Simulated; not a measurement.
The system is RbFe2As2.

```
CELL_PARAMETERS angstrom
-1.81906 1.81906 7.71132
1.81906 -1.81906 7.71132
1.81906 1.81906 -7.71132
ATOMIC_POSITIONS crystal
Rb 0.00000 0.00000 0.00000
As 0.65047 0.65047 0.00000
As 0.34953 0.34953 0.00000
Fe 0.25000 0.75000 0.50000
Fe 0.75000 0.25000 0.50000
```

The cell is a database's computed one.

Base run:

| Property | Result |
| --- | --- |
| Program | unnamed code |
| Functional | LDA |
| Potentials or basis | built-in PAW |
| Cutoff | 420 eV (not typed: the program's choice for these potentials) |
| k mesh | 10 × 10 × 10 |
| Occupations | fermi-dirac, width 0.05 eV |
| Spin | collinear spin, ferromagnetic start |
| Starting moments | [0.0, 0.0, 0.0, 3.0, 3.0] μB |

Its results: band gap on the k mesh none (metal or under the smearing width); pressure -7.5 GPa; net moment 1.81 μB per cell; site moments Rb -0.01; As -0.07; Fe +1.02 μB; largest force 1.483 eV/Å.

**Question.** The run is repeated on the same cell with these changes: functional from LDA to PBE. What comes out?

**Answer.** Band gap on the k mesh none (metal or under the smearing width); pressure 0.1 GPa; net moment 2.31 μB per cell; site moments Rb -0.01; As -0.08; Fe +1.29 μB; largest force 0.463 eV/Å.

PBE binds less tightly than LDA, so the same cell stands under more pressure.

Caveats: only a ferromagnetic start was run, and an antiferromagnetic order may lie lower in energy; the PAW data sets come from PBE, with cores solved anew for the run's functional, which leaves a small shift of forces and pressure (some runs); forces of over 1 eV/Å show positions far from the minimum, so gaps and moduli don't describe the material at rest (some runs); the density of states is complete only up to the lowest level of the last band computed (some runs).

Timing: of two timed runs behind this (inputs of 5 atoms), the shorter took 64 s of wall time and the longer 2.1 min, on 2 threads of Arm Neoverse V1 or Intel Xeon Platinum 8259CL (Skylake/Cascade Lake). For example: PBE single point, 64 s. Launch command: `dft run input.yaml --threads 2 --pin off --max-ram 5632MiB --backend cpu --events-out ev --progress --plain --runs-dir out`. The hosts were shared, so the times are rough. The program was a development build.
